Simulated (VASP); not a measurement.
# PbSe (Clausthalite) (Fm-3m) in VASP: further runs

PbSe (Clausthalite) is run at these levels: PBE; tasks: single point.

Program: VASP 6.6.1. These are calculated values, not measurements. Logs are shortened: lines on timing, memory, paths and dates and some standing lists are left out, and cuts for length are marked.

**Measured values to compare with.**

A printed reference work, monograph reports, for a bulk crystal of PbSe: band gap 0.15 eV (direct) at 4.2 K; band gap 0.28 eV (direct) at 300 K.

How close the calculation comes is told below.

**1. The cell of the first run**

Symmetry: Fm-3m, No. 225, cubic system. The conventional cell has a = 6.139 Å, b = 6.139 Å, c = 6.139 Å, α = 90.00°, β = 90.00°, γ = 90.00°. Pb (site symmetry m-3m) has 6 Se at 3.07 Å within 4.0 Å. Within 4.0 Å of Se (site symmetry m-3m) lie 6 Pb at 3.07 Å.

**2. Single point, PBE**

Input file INCAR:

```
  PREC = Accurate
  ENCUT = 500
  EDIFF = 1E-6
  ISMEAR = 0
  SIGMA = 0.01
  LREAL = F
  LASPH = T
  NELM = 120
  ALGO = Normal
  ISIF = 2
  LWAVE = F
  LCHARG = F
  GGA = PE
  NBANDS = 17
  GGA_COMPAT = F
```

Input file KPOINTS:

```
Automatic mesh
0
Gamma
  8 8 8
```

Input file POSCAR:

```
PbSe
1.0
    0.0000000000      3.0696893610      3.0696893610
    3.0696893610      0.0000000000      3.0696893610
    3.0696893610      3.0696893610      0.0000000000
Pb Se
1 1
Direct
    0.0000000000      0.0000000000      0.0000000000
    0.5000000000      0.5000000000      0.5000000000
```

Potentials or basis: VASP PAW PBE potentials, release 64 (Pb_d, Se).

The run is started by

```bash
> cat potpaw_PBE.64/Pb_d/POTCAR potpaw_PBE.64/Se/POTCAR > POTCAR
> mpirun -np 1 vasp_std > vasp.out
```

OUTCAR:

```text
PREC = Accurate
   ENCUT = 500
   EDIFF = 1E-6
   ISMEAR = 0
   LREAL = F
   LASPH = T
   NELM = 120
   ISIF = 2
   GGA = PE

 ion  position               nearest neighbor table
   1  0.000  0.000  0.000-   2 3.07   2 3.07   2 3.07   2 3.07   2 3.07   2 3.07
   2  0.500  0.500  0.500-   1 3.07   1 3.07   1 3.07   1 3.07   1 3.07   1 3.07

  LATTYP: Found a face centered cubic cell.
 ALAT       =     6.1393787220

  Lattice vectors:

 A1 = (   0.0000000000,   3.0696893610,   3.0696893610)
 A2 = (   3.0696893610,   0.0000000000,   3.0696893610)
 A3 = (   3.0696893610,   3.0696893610,   0.0000000000)

Analysis of symmetry for initial positions (statically):
=====================================================================
 Subroutine PRICEL returns:
 Original cell was already a primitive cell.

 Routine SETGRP: Setting up the symmetry group for a
 face centered cubic supercell.

 Subroutine GETGRP returns: Found 48 space group operations
 (whereof 48 operations were pure point group operations)
 out of a pool of 48 trial point group operations.

The static configuration has the point symmetry O_h .

Analysis of symmetry for dynamics (positions and initial velocities):
=====================================================================
 Subroutine PRICEL returns:
 Original cell was already a primitive cell.

 Routine SETGRP: Setting up the symmetry group for a
 face centered cubic supercell.

 Subroutine GETGRP returns: Found 48 space group operations
 (whereof 48 operations were pure point group operations)
 out of a pool of 48 trial point group operations.

The dynamic configuration has the point symmetry O_h .

 Subroutine INISYM returns: Found 48 space group operations
 (whereof 48 operations are pure point group operations),
 and found     1 'primitive' translations

----------------------------------------------------------------------------------------

                                     Primitive cell

  volume of cell :      57.8513

  direct lattice vectors                    reciprocal lattice vectors
     0.000000000  3.069689361  3.069689361    -0.162882931  0.162882931  0.162882931
     3.069689361  0.000000000  3.069689361     0.162882931 -0.162882931  0.162882931
     3.069689361  3.069689361  0.000000000     0.162882931  0.162882931 -0.162882931

  length of vectors
[... 73 lines left out ...]
   PREC   = accura    normal or accurate (medium, high low for compatibility)
   ISTART =      0    job   : 0-new  1-cont  2-samecut
   ICHARG =      2    charge: 1-file 2-atom 10-const
   ISPIN  =      1    spin polarized calculation?
   LNONCOLLINEAR =      F non collinear calculations
   LSORBIT =      F    spin-orbit coupling
   LASPH  =      T    aspherical Exc in radial PAW
   ENCUT  =  500.0 eV  36.75 Ry    6.06 a.u.   7.92  7.92  7.92*2*pi/ulx,y,z
   NELM   =    120;   NELMIN=  2; NELMDL= -5     # of ELM steps
   EDIFF  = 0.1E-05   stopping-criterion for ELM
   LREAL  =      F    real-space projection
   EDIFFG = 0.1E-04   stopping-criterion for IOM
   NSW    =      0    number of steps for IOM
   IBRION =     -1    ionic relax: 0-MD 1-quasi-New 2-CG
   NFREE  =      0    steps in history (QN), initial steepest desc. (CG)
   ISIF   =      2    stress and relaxation
   ISYM   =      2    0-nonsym 1-usesym 2-fastsym
   POTIM  = 0.5000    time-step for ionic-motion
   TEBEG  =    0.0;   TEEND  =   0.0 temperature during run
   PSTRESS=    0.0 pullay stress
   NELECT =      20.0000    total number of electrons
   NUPDOWN=      -1.0000    fix difference up-down
   EMIN   =  10.00;   EMAX   =-10.00  energy-range for DOS
   EFERMI =   0.00;   METHOD = LEGACY
   ISMEAR =     0;   SIGMA  =   0.01  broadening in eV -4-tet -1-fermi 0-gaus
   EFERMI_NEDOS =   21; number of points for ismear=-14 and -15
   IALGO  =     38    algorithm
   IMIX   =      4    mixing-type and parameters
     AMIX     =   0.40;   BMIX     =  1.00
     AMIX_MAG =   1.60;   BMIX_MAG =  1.00
  volume/ion in A,a.u.               =      28.93       195.20
  Fermi-wavevector in a.u.,A,eV,Ry     =   1.148983  2.171264 17.961905  1.320163
  Thomas-Fermi vector in A             =   2.285655
   LORBIT       =      0    0 simple, 1 ext, 2 COOP (PROOUT), +10 PAW based schemes
   GGA     = PE    functional components
   LHFCALC =     F    Hartree Fock is set to
   AEXX    =    0.0000 exact exchange contribution
   IVDW    =     0    specifies the selected vdW correction
   LEPSILON=     F    determine dielectric tensor
   LRPA    =     F    only Hartree local field effects (RPA)
 non-spin polarized calculation
 Gauss-broadening in eV      SIGMA  =   0.01
  energy-cutoff  :      500.00
  volume of cell :       57.85
 maximum number of plane-waves:      1480
   NGX = 15   NGY = 15   NGZ = 15

 number of electron      19.9999997 magnetization

 Free energy of the ion-electron system (eV)
  ---------------------------------------------------
  ext. energy  EPLUGINS =         0.00000000
  ---------------------------------------------------
  free energy    TOTEN  =        -8.18536739 eV

  energy without entropy =       -8.18536739  energy(sigma->0) =       -8.18536739

 E-fermi :   5.0052     XC(G=0):  -9.4894

 val. band max:        4.9529940786   @ k =   0.5000   0.0000   0.0000
 cond. band min:       5.2736553249   @ k =   0.5000   0.0000   0.0000
 fundamental gap:      0.3206612462
 Fermi energy:         5.0051521655

 k-point     1 :       0.0000    0.0000    0.0000
  band No.  band energies     occupation
      1     -11.8626      2.00000
      2     -11.8626      2.00000
      3     -11.8626      2.00000
      4     -11.8582      2.00000
      5     -11.8582      2.00000
      6      -8.5596      2.00000
[... 457 lines left out ...]
      4     -11.8425      2.00000
      5     -11.8281      2.00000
      6      -7.3275      2.00000
[... 9 lines left out ...]
     16      15.7983      0.00000
     17      15.8734      0.00000

 [... further k-points ...]
[... 5 lines left out ...]
  --------------------------------------------------------------------------------------
  -------------------------------------------------------------------------------------
  Total        0.6886058      0.6886058      0.6886058      0.0000000     -0.0000000      0.0000000
  in kB       19.0707586     19.0707586     19.0707586      0.0000000     -0.0000000      0.0000000
  external PRESSURE =      19.0707586 kB  Pullay stress =       0.0000000 kB

 VOLUME and BASIS-vectors are now :
 -----------------------------------------------------------------------------
  energy-cutoff  :      500.00
  volume of cell :       57.85
      direct lattice vectors                 reciprocal lattice vectors
     0.000000000  3.069689361  3.069689361    -0.162882931  0.162882931  0.162882931
     3.069689361  0.000000000  3.069689361     0.162882931 -0.162882931  0.162882931
     3.069689361  3.069689361  0.000000000     0.162882931  0.162882931 -0.162882931

 POSITION                                       TOTAL-FORCE (eV/Angst)
 -----------------------------------------------------------------------------------
      0.00000      0.00000      0.00000        -0.000000     -0.000000      0.000000
      3.06969      3.06969      3.06969         0.000000      0.000000     -0.000000
 -----------------------------------------------------------------------------------
    total drift:                                0.000000     -0.000000     -0.000000

  FREE ENERGIE OF THE ION-ELECTRON SYSTEM (eV)
  ---------------------------------------------------
  free  energy   TOTEN  =        -8.1853673910 eV

  energy  without entropy=       -8.1853673910  energy(sigma->0) =       -8.18536739
```

OSZICAR:

```text
N       E                     dE             d eps       ncg     rms          rms(c)
DAV:   1     0.155109438144E+03    0.15511E+03   -0.94328E+03   986   0.117E+03
DAV:   2     0.291737617557E+01   -0.15219E+03   -0.14683E+03  1046   0.301E+02
DAV:   3    -0.821649533819E+01   -0.11134E+02   -0.11054E+02  1313   0.875E+01
DAV:   4    -0.847064105081E+01   -0.25415E+00   -0.25400E+00  1186   0.150E+01
DAV:   5    -0.847965340860E+01   -0.90124E-02   -0.90120E-02  1406   0.277E+00    0.276E+00
DAV:   6    -0.818688580360E+01    0.29277E+00   -0.72207E-01  1486   0.578E+00    0.155E+00
DAV:   7    -0.818226919725E+01    0.46166E-02   -0.12231E-01  1192   0.167E+00    0.851E-01
DAV:   8    -0.818576776200E+01   -0.34986E-02   -0.13456E-02  1196   0.125E+00    0.166E-01
DAV:   9    -0.818529631250E+01    0.47145E-03   -0.29742E-03  1517   0.524E-01    0.514E-02
DAV:  10    -0.818536037129E+01   -0.64059E-04   -0.23214E-04  1125   0.860E-02    0.191E-02
DAV:  11    -0.818536737142E+01   -0.70001E-05   -0.62195E-05  1295   0.774E-02    0.882E-03
DAV:  12    -0.818536739102E+01   -0.19594E-07   -0.33339E-06  1270   0.130E-02
   1 F= -.81853674E+01 E0= -.81853674E+01  d E =-.675120E-16
```

Run time: 25 s. Hardware: 1 thread of AMD EPYC 7R43 (Zen 3), shared host; peak memory 0.15 GiB.

What came out:

```
Free energy            : -8.1854 eV
Pressure               : 1.9 GPa
Band gap on the k mesh : 0.32 eV, direct
```

Caveat: spin-orbit coupling is left out, which moves the levels of the heavy elements.

**3. Single point, PBE**

Input file INCAR:

```
SYSTEM = PbSe
PREC = Accurate ; ENCUT = 500
EDIFF = 1E-6 ; ISMEAR = 0
SIGMA = 0.01 ; LREAL = .False.
LASPH = .True. ; NELM = 120
ALGO = Normal ; ISIF = 2
LWAVE = .False. ; LCHARG = .False.
GGA = PE ; NBANDS = 17
GGA_COMPAT = .False.
```

Input file KPOINTS:

```
regular mesh
0
Gamma
  12 12 12
  0 0 0
```

POSCAR is that of step 2.

Potentials or basis: VASP PAW PBE potentials, release 64 (Pb_d, Se).

The run is started by

```bash
> cat potpaw_PBE.64/Pb_d/POTCAR potpaw_PBE.64/Se/POTCAR > POTCAR
> mpirun -np 1 vasp_std > vasp.out
```

Wall time 57 s (1 thread of AMD EPYC 7R43 (Zen 3), shared host); peak memory 0.18 GiB.

The run converged. Its results:

| Property | Result |
| --- | --- |
| Free energy | -8.1845 eV |
| Pressure | 1.9 GPa |
| Band gap on the k mesh | 0.32 eV, direct |

Levels at points of the mesh, in eV from the valence-band top:
```tsv
k point	band 7	band 8	band 9	band 10	band 11	band 12	band 13	band 14
(0.00, 0.00, 0.00)	-6.31	-1.83	-1.83	-1.83	4.70	4.70	4.70	6.54
(0.50, 0.00, 0.00)	-8.75	-1.43	-1.43	0.00	0.32	1.72	1.72	8.55
(0.50, 0.50, 0.00)	-7.36	-4.90	-3.17	-3.17	3.74	5.58	5.58	6.02
```

Caveat: spin-orbit coupling is left out, which moves the levels of the heavy elements.

**4. How close it comes**

Step 2. A measured gap of PbSe is 0.15 eV (direct; 4.2 K; a printed reference work, monograph); the calculated 0.32 eV misses it by +0.17 eV. 2 values of this kind are on record (0.15 to 0.28 eV); this one was drawn at random. Spin-orbit coupling on Pb, Se is left out. The value is that of PBE on a finite k mesh, which can miss the band edges, without temperature or zero-point motion.

Step 3. A measured gap of PbSe is 0.28 eV (direct; 300 K; a printed reference work, monograph); the calculated 0.32 eV misses it by +0.04 eV. 2 values of this kind are on record (0.15 to 0.28 eV); this one was drawn at random. Spin-orbit coupling on Pb, Se is left out. The value is that of PBE on a finite k mesh, which can miss the band edges, without temperature or zero-point motion.
